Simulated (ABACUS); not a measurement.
Here is an ABACUS 3.10.1 calculation.

The input INPUT:

```
INPUT_PARAMETERS
suffix              MnPt
calculation         scf
basis_type          pw
pseudo_dir          ./
symmetry            1
dft_functional      pbe
ecutwfc             97
pseudo_rcut         10
nspin               2
nbands              23
ks_solver           dav
smearing_method     fd
smearing_sigma      0.00367493
scf_thr             1e-08
scf_nmax            100
mixing_type         broyden
mixing_beta         0.4
cal_force           1
cal_stress          1
kpar                4
```

File STRU:

```
ATOMIC_SPECIES
Pt 195.0840 Pt.upf
Mn 54.9380 Mn.upf

LATTICE_CONSTANT
1.8897261246

LATTICE_VECTORS
2.8300000000 0.0000000000 0.0000000000
0.0000000000 2.8300000000 0.0000000000
0.0000000000 0.0000000000 3.6600000000

ATOMIC_POSITIONS
Direct

Pt
0.0
1
0.5102200000 0.5071950000 0.5027750000 1 1 1 mag 0

Mn
0.0
1
0.0031230000 0.0042530000 -0.0090650000 1 1 1 mag 4
```

File KPT:

```
K_POINTS
0
Gamma
9 9 7 0 0 0
```

Potentials or basis: PseudoDojo NC SR 0.4.1 PBE standard, plane waves.

The run is started by

```console
$ OMP_NUM_THREADS=1 mpirun -np 4 abacus > log
```

Question: What does it give for the net moment?

Answer: 4.24 μB per cell.

Question: What does it give for the band gap on the k mesh?

Answer: None (metal or under the smearing width).

Question: What does it give for the pressure?

Answer: 5.7 GPa.

Question: What does it give for the absolute moment?

Answer: 4.35 μB per cell.

Stress tensor (GPa, compression positive):
```
7.64 0.01 0.10
0.01 7.65 0.04
0.10 0.04 1.84
```

Spin-orbit coupling is left out, which matters for the levels of Pt.

Cost: the PBE single point behind this (2 atoms in its input) took 3 min (wall time) on 4 MPI ranks of Intel Xeon Platinum 8488C (Sapphire Rapids). The host was shared with other jobs, which can slow a run.
